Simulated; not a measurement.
# LuTe (P1): convergence with k mesh

Aim: find how far k mesh must go before the results for LuTe settle, at PBEsol. This setting moves, with any that are tied to it; all else stays.

Everything below comes from runs of the program. Logs are shortened: lines on timing, memory, paths and dates and some standing lists are left out, and cuts for length are marked.

## Step 1: The cell of the first run

The typed cell holds 2 atoms: a = 4.215 Å, b = 4.215 Å, c = 4.215 Å, α = 60.00°, β = 60.00°, γ = 60.00°.

The cell isn't the ideal one: atoms moved at random, drawn with an rms of 0.05 Å.

## Step 2: With k mesh 3 × 3 × 3

Contents of input.yaml:

```yaml
crystal:
  lattice:
    - [0.0, 2.9805, 2.9805]
    - [2.9805, 0.0, 2.9805]
    - [2.9805, 2.9805, 0.0]
  atoms:
    - { symbol: Lu, position: [-0.007079, -0.001548, 0.010977] }
    - { symbol: Te, position: [0.493546, 0.508298, 0.508315] }
hamiltonian:
  xc: pbesol
  pseudopotentials: { kind: paw, level: accurate }
kpoints:
  mp_grid: { grid: [3, 3, 3] }
scf:
  occupations: { method: gaussian, width: 0.05 }
output:
  forces: true
  stress: true
  eigenvalues: true
```

Potentials or basis: built-in PAW earlier set.

The run is started by

```sh
$ dft run input.yaml --threads 2 --pin off --max-ram 5632MiB --backend cpu --events-out ev --progress --plain --runs-dir out
```

Run time: 2.6 s. Hardware: 2 threads of Intel Xeon Platinum 8488C (Sapphire Rapids), shared host; peak memory 0.42 GiB.

Results:

| Item | Value |
| --- | --- |
| Free energy | -21530.0430 eV |
| Pressure | 0.3 GPa |
| Largest force | 0.287 eV/Å |
| Band gap on the k mesh | none (metal or under the smearing width) |

## Step 3: With k mesh 4 × 4 × 4

input.yaml, as its differences from that of step 2:

```diff
@@ -12,3 +12,3 @@
 kpoints:
-  mp_grid: { grid: [3, 3, 3] }
+  mp_grid: { grid: [4, 4, 4] }
 scf:
```

Potentials or basis: built-in PAW earlier set.

The run is started by

```sh
$ dft run input.yaml --threads 2 --pin off --max-ram 5632MiB --backend cpu --events-out ev --progress --plain --runs-dir out
```

Wall time 5 s (2 threads of Intel Xeon Platinum 8488C (Sapphire Rapids), shared host); peak memory 0.47 GiB.

What came out:

```yaml
Free_energy: -21530.1582 eV
Pressure: -0.1 GPa
Largest_force: 0.230 eV/Å
Band_gap_on_the_k_mesh: none (metal or under the smearing width)
```

## Step 4: With k mesh 5 × 5 × 5

input.yaml, as its differences from that of step 3:

```diff
@@ -12,3 +12,3 @@
 kpoints:
-  mp_grid: { grid: [4, 4, 4] }
+  mp_grid: { grid: [5, 5, 5] }
 scf:
```

The run is started by

```sh
$ dft run input.yaml --threads 2 --pin off --max-ram 5632MiB --backend cpu --events-out ev --progress --plain --runs-dir out
```

Wall time 8.1 s (2 threads of Intel Xeon Platinum 8488C (Sapphire Rapids), shared host); peak memory 0.54 GiB.

What came out:

```yaml
Free_energy: -21530.1398 eV
Pressure: -0.1 GPa
Largest_force: 0.239 eV/Å
Band_gap_on_the_k_mesh: none (metal or under the smearing width)
```

## Step 5: With k mesh 6 × 6 × 6

input.yaml, as its differences from that of step 4:

```diff
@@ -12,3 +12,3 @@
 kpoints:
-  mp_grid: { grid: [5, 5, 5] }
+  mp_grid: { grid: [6, 6, 6] }
 scf:
```

The run is started by

```sh
$ dft run input.yaml --threads 2 --pin off --max-ram 5632MiB --backend cpu --events-out ev --progress --plain --runs-dir out
```

Wall time 13 s (2 threads of Intel Xeon Platinum 8488C (Sapphire Rapids), shared host); peak memory 0.62 GiB.

What came out:

```yaml
Free_energy: -21530.1075 eV
Pressure: -0.3 GPa
Largest_force: 0.242 eV/Å
Band_gap_on_the_k_mesh: none (metal or under the smearing width)
```

## Step 6: With k mesh 7 × 7 × 7

input.yaml, as its differences from that of step 5:

```diff
@@ -12,3 +12,3 @@
 kpoints:
-  mp_grid: { grid: [6, 6, 6] }
+  mp_grid: { grid: [7, 7, 7] }
 scf:
```

Potentials or basis: built-in PAW earlier set.

The run is started by

```sh
$ dft run input.yaml --threads 2 --pin off --max-ram 5632MiB --backend cpu --events-out ev --progress --plain --runs-dir out
```

It took 22 s on 2 threads of Intel Xeon Platinum 8488C (Sapphire Rapids), shared host; peak memory 0.75 GiB.

The run converged. Its results:

- Free energy: -21530.1153 eV
- Pressure: -0.3 GPa
- Largest force: 0.239 eV/Å
- Band gap on the k mesh: none (metal or under the smearing width)

## Step 7: With k mesh 9 × 9 × 9

input.yaml, as its differences from that of step 6:

```diff
@@ -12,3 +12,3 @@
 kpoints:
-  mp_grid: { grid: [7, 7, 7] }
+  mp_grid: { grid: [9, 9, 9] }
 scf:
```

The run is started by

```sh
$ dft run input.yaml --threads 2 --pin off --max-ram 5632MiB --backend cpu --events-out ev --progress --plain --runs-dir out
```

It took 47 s on 2 threads of Intel Xeon Platinum 8488C (Sapphire Rapids), shared host; peak memory 1.1 GiB.

It converged, with:

- Free energy: -21530.1198 eV
- Pressure: -0.3 GPa
- Largest force: 0.240 eV/Å
- Band gap on the k mesh: none (metal or under the smearing width)

## Step 8: With k mesh 11 × 11 × 11

input.yaml, as its differences from that of step 7:

```diff
@@ -12,3 +12,3 @@
 kpoints:
-  mp_grid: { grid: [9, 9, 9] }
+  mp_grid: { grid: [11, 11, 11] }
 scf:
```

The run is started by

```sh
$ dft run input.yaml --threads 2 --pin off --max-ram 5632MiB --backend cpu --events-out ev --progress --plain --runs-dir out
```

Run time: 88 s. Hardware: 2 threads of Intel Xeon Platinum 8488C (Sapphire Rapids), shared host; peak memory 1.7 GiB.

Results (log left out):

| Item | Value |
| --- | --- |
| Free energy | -21530.1171 eV |
| Pressure | -0.3 GPa |
| Largest force | 0.238 eV/Å |
| Band gap on the k mesh | none (metal or under the smearing width) |

## Step 9: With k mesh 13 × 13 × 13

input.yaml, as its differences from that of step 8:

```diff
@@ -12,3 +12,3 @@
 kpoints:
-  mp_grid: { grid: [11, 11, 11] }
+  mp_grid: { grid: [13, 13, 13] }
 scf:
```

Potentials or basis: built-in PAW earlier set.

The run is started by

```sh
$ dft run input.yaml --threads 2 --pin off --max-ram 5632MiB --backend cpu --events-out ev --progress --plain --runs-dir out
```

The log of the run:

```text
Warning: RAYON_NUM_THREADS=2 ignored (pool sized by the plan → 2); use --threads N
Engine: dft, x86_64-unknown-linux-gnu
Pseudopotentials: kind: paw, level: accurate
Pseudopotential: Lu, paw, valence charge 25, recommended cutoff 760 eV (high), Lu.paw
Pseudopotential: Te, paw, valence charge 16, recommended cutoff 430 eV (normal), Te.paw#accurate
Functional definition: PBEsol
  exchange = pbesol_x
  correlation = pbesol_c
Crystal: 2 atoms, lattice volume = 52.954 Å³
Basis set: ecut = 760 eV, 2565 PW (Γ), exchange–correlation on 80×80×80 points (8 copies of the dense FFT grid, shifted against one another)
Bands: 25, of which v1, the nominal top of the filled ones, is band 21 counted from 1 (20 counted from 0)
Symmetry: 1 space group operations
Space group: P1 (ITA 1), of the structure as read, at distance tolerance 3.8e-5 Å
k-points: 1099 of 2197 (time reversal used)
Non-local potential: Lu, projectors of the file, l = 0: 3, l = 1: 3, l = 2: 2, l = 3: 3
Non-local potential: Te, projectors of the file, l = 0: 3, l = 1: 3, l = 2: 3, l = 3: 2, l = 4: 1
PAW form: soft (Blöchl's): semilocal exchange-correlation on the pseudo side does not see the compensation charge
PAW frozen core: Lu, regenerated for the run's functional, and the local potential with it (the file was generated under x = pbe(κ = 0.804, μ = 0.2195149727645171), c = pbe(β = 0.06672455060314922))
PAW frozen core: Te, regenerated for the run's functional, and the local potential with it (the file was generated under x = pbe(κ = 0.804, μ = 0.2195149727645171), c = pbe(β = 0.06672455060314922))
PAW one-centre angular grid: Lu, 590 points (default); XC on 64 Gauss nodes
PAW one-centre angular grid: Te, 590 points (default); XC on 64 Gauss nodes
Initial density: superposition of atomic densities (chi_scale 0.1, normalization cell, long waves kept (reshape's long-wave potential 0.00 eV rms))
Initial wavefunctions: pseudopotential atomic-orbital guess
Functional: x = pbesol(κ = 0.804, μ = 0.12345679012345678), c = pbesol(β = 0.046)
SCF iter   1: F=—  HF=-21531.059780 eV  |F-HF|=—  |Δ(HF+E_count)|=         —  Δρ=5.45e-2  dr2=2.50e0  ethr=3.10e-3  ⟨swp⟩=5.8  Hψ=127164  notcnv=0
preconditioner: auto → Kerker (q_TF=auto, 2.614 Å⁻¹)  [metal: Δε(μ)=0.001 eV  Ē_g=9.153 eV  σ=0.050 eV  W_gap=0.01  n_scr=14 (ndim 8)  ℏωp=24.5 eV  f_vac=0.000  D(μ)=1.71/eV (n_scr^D=14)]
SCF iter   2: F=—  HF=-21530.385677 eV  |F-HF|=—  |Δ(HF+E_count)|=   6.74e-1  Δρ=2.65e-2  dr2=5.66e-1  ethr=3.10e-3  ⟨swp⟩=3.4  Hψ=57439  notcnv=0  defer=396
SCF iter   3: F=—  HF=-21530.180024 eV  |F-HF|=—  |Δ(HF+E_count)|=   2.06e-1  Δρ=1.65e-2  dr2=1.73e-1  ethr=1.38e-3  ⟨swp⟩=3.2  Hψ=55442  notcnv=0  defer=396
SCF iter   4: F=—  HF=-21530.113109 eV  |F-HF|=—  |Δ(HF+E_count)|=   6.69e-2  Δρ=3.08e-3  dr2=2.40e-3  ethr=4.21e-4  ⟨swp⟩=4.1  Hψ=63270  notcnv=0  defer=396
SCF iter   5: F=—  HF=-21530.114639 eV  |F-HF|=—  |Δ(HF+E_count)|=   1.53e-3  Δρ=7.86e-4  dr2=2.38e-4  ethr=5.86e-6  ⟨swp⟩=2.1  Hψ=60353  notcnv=0  defer=392
SCF iter   6: F=—  HF=-21530.114787 eV  |F-HF|=—  |Δ(HF+E_count)|=   1.48e-4  Δρ=4.44e-4  dr2=7.08e-5  ethr=5.81e-7  ⟨swp⟩=2.0  Hψ=51776  notcnv=0  defer=392
SCF iter   7: F=—  HF=-21530.114781 eV  |F-HF|=—  |Δ(HF+E_count)|=   5.56e-6  Δρ=1.44e-4  dr2=1.20e-5  ethr=1.73e-7  ⟨swp⟩=2.3  Hψ=50092  notcnv=0  defer=392
SCF iter   8: F=—  HF=-21530.114777 eV  |F-HF|=—  |Δ(HF+E_count)|=   4.12e-6  Δρ=4.54e-5  dr2=6.12e-7  ethr=2.92e-8  ⟨swp⟩=2.1  Hψ=50199  notcnv=0  defer=392
SCF iter   9: F=-21530.114777 eV  HF=-21530.114777 eV  |F-HF|=2.51e-8  |Δ(HF+E_count)|=   1.95e-7  Δρ=1.04e-5  dr2=3.29e-8  ethr=2.44e-10  ⟨swp⟩=9.9  Hψ=145853  notcnv=0
SCF 1 converged in 9 iterations: F = -21530.114777 eV  dr2 = 3.29e-8
SCF converged after 9 iterations
Free energy (F): -21530.114777 eV
Harris-Foulkes:  -21530.114777 eV  (|F-HF|=2.51e-8)
Internal energy: -21530.112848 eV  (E = F + TS)
E sigma→0 (E₀):  -21530.113812 eV
Entropy (-TS):   -0.001929 eV (-0.965 meV/atom)
Fermi energy:    14.837569 eV
--- Per-component energies (eV) ---
  E_band       = -199.536469
  E_kinetic    = 758.731437
  E_local      = -10372.236836  (includes V_loc(G=0)·N_el)
  E_nonlocal   = 2615.066855
  E_hartree    = 3652.956472
  E_xc         = -566.625884
  E_vxc        = -354.721246  (∫ρ·V_xc dr)
  E_paw        = -11688.247836  (= ΣΔE_a, less E_core_relax)
  E_vpaw       = -152.287263  (= ΣTr[D̂ρ^β], less what the cores' own moments, if any, meet on the grid)
  E_core_relax = -0.000044  (the energy of the cores' relaxation)
  E_aug_tail   = -0.000001  (compensation charges beyond the density's cutoff)
  E_ewald      = -5931.335825
  E_core_change = 1.578813  (= ΣΔE_core)
  E_smearing   = -0.001929  (= −TS)
  E_closure    = 0.000000  (closes the sum)
  Σ components = -21530.114777   (vs F -21530.114777, Δ=0.00e0)
--- Forces (eV/Å), atoms counted from 1 ---
  atom   1  Lu     0.13247001    -0.03750633     0.19335040
  atom   2  Te    -0.13247100     0.03750657    -0.19335181
  max |Σ_I F_I| component: 1.41e-6 eV/Å
--- Stress (GPa, compression-positive) ---
       -0.265163       0.003211      -0.016468
        0.003211      -0.313657       0.004684
       -0.016468       0.004684      -0.206699
  P = ⅓ Tr σ = -0.2618 GPa (-2.618 kbar)
--- Band table (eV; the first three rows and the last of 1099) ---
  k-point 0: bands = ["-42.6611", "-23.2397", "-23.2397", "-23.2085", "-23.2085", "-23.2085", "-13.3287", "-13.3282", "-13.3281", "0.9278", "8.4710", "8.4711", "8.4712", "8.5410", "8.5623", "8.5623", "8.5624", "12.6520", "12.6533", "12.6533", "14.5553", "14.5632", "14.5666", "15.2937", "15.3009"]
  k-point 1: bands = ["-42.6610", "-23.2398", "-23.2398", "-23.2085", "-23.2084", "-23.2084", "-13.3334", "-13.3286", "-13.3281", "0.9891", "8.4678", "8.4740", "8.4740", "8.5419", "8.5609", "8.5610", "8.5624", "12.0683", "12.3950", "12.4023", "14.6617", "14.6806", "14.7102", "15.6182", "15.6255"]
  k-point 2: bands = ["-42.6607", "-23.2401", "-23.2401", "-23.2084", "-23.2082", "-23.2081", "-13.3476", "-13.3284", "-13.3280", "1.1662", "8.4571", "8.4824", "8.4825", "8.5443", "8.5571", "8.5573", "8.5626", "11.0090", "11.8790", "11.8838", "14.7900", "14.9481", "14.9515", "16.4126", "16.4175"]
  k-point 1098: bands = ["-42.6594", "-23.2415", "-23.2413", "-23.2078", "-23.2070", "-23.2068", "-13.4144", "-13.3317", "-13.3284", "2.2925", "7.7453", "8.5363", "8.5384", "8.5430", "8.5457", "8.5459", "8.5612", "8.5665", "10.3964", "10.4753", "16.1751", "16.5474", "16.8393", "17.2124", "19.0321"]
```

It took 2.1 min on 2 threads of Intel Xeon Platinum 8488C (Sapphire Rapids), shared host; peak memory 2.6 GiB.

Results:

| Property | Result |
| --- | --- |
| Free energy | -21530.1148 eV |
| Pressure | -0.3 GPa |
| Largest force | 0.237 eV/Å |
| Band gap on the k mesh | none (metal or under the smearing width) |

## Step 10: Summary

| k mesh | energy less the tightest run, at zero smearing (meV/atom) | pressure (GPa) | largest force (eV/Å) | SCF cycles | CPU time (s) | peak memory (GiB) |
| --- | --- | --- | --- | --- | --- | --- |
| 3 × 3 × 3 | 38.40 | 0.30 | 0.287 | 8 | 4.6 | 0.42 |
| 4 × 4 × 4 | -21.62 | -0.10 | 0.230 | 9 | 9.2 | 0.47 |
| 5 × 5 × 5 | -12.20 | -0.08 | 0.239 | 8 | 15 | 0.54 |
| 6 × 6 × 6 | 3.78 | -0.25 | 0.242 | 8 | 26 | 0.62 |
| 7 × 7 × 7 | -0.09 | -0.27 | 0.239 | 8 | 42 | 0.75 |
| 9 × 9 × 9 | -2.46 | -0.31 | 0.240 | 9 | 92 | 1.1 |
| 11 × 11 × 11 | -1.35 | -0.31 | 0.238 | 8 | 170 | 1.7 |
| 13 × 13 × 13 | 0.00 | -0.26 | 0.237 | 9 | 250 | 2.6 |

Against the tightest run, the pressure stays within 0.1 GPa from 6 × 6 × 6 on; the largest force stays within 0.005 eV/Å from 5 × 5 × 5 on. Not settled before the last step: the energy (to 1 meV/atom). Meshes of other sizes hit other points, so gaps and Fermi surfaces needn't settle smoothly. The tightest run that finished is the yardstick and may itself not be fully converged.

Caveats: the PAW data sets come from PBE, with cores solved anew for the run's functional, which leaves a small shift of forces and pressure.
